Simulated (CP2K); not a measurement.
YC2:

```
CELL_PARAMETERS angstrom
4.04153 0.00000 0.00000
0.69600 3.98115 0.00000
-2.36877 -1.99058 2.60010
ATOMIC_POSITIONS crystal
Y 0.00000 0.00000 0.00000
C 0.60490 0.60490 0.00000
C 0.39510 0.39510 0.00000
```

Base run:

- Program: CP2K 2026.2
- Functional: SCAN
- Potentials or basis: POTENTIAL_UZH Y GTH-SCAN-q11, C GTH-SCAN-q4; TZVP-MOLOPT-SCAN-GTH basis
- Density cutoff: 9184 eV
- k mesh: 10 × 10 × 10
- Occupations: fermi-dirac, width 0.0259 eV
- Spin: no spin polarisation

Its results: band gap on the k mesh none (metal or under the smearing width); pressure -1.0 GPa; largest force 0.511 eV/Å.

Question: The run is repeated on the same cell with these changes: functional from SCAN to TASK; ngrids from 4 to 5. What comes out?

Answer: Band gap on the k mesh none (metal or under the smearing width); pressure 7.1 GPa; largest force 0.562 eV/Å.

Caveats: the basis of atomic orbitals isn't converged, which shifts pressures, moduli and gaps; the potentials were made for another functional, which shifts forces and pressure (some runs).

Wall times with 3 atoms in the input: TASK band structure, 7.7 min; SCAN band structure, 14 min. They ran on one thread of Arm Neoverse V2. Launch command: `OMP_NUM_THREADS=1 cp2k.psmp -i yc2_bands.inp -o yc2_bands.out`. The times give a sense of scale, and aren't a controlled comparison. The hosts were shared with other jobs.
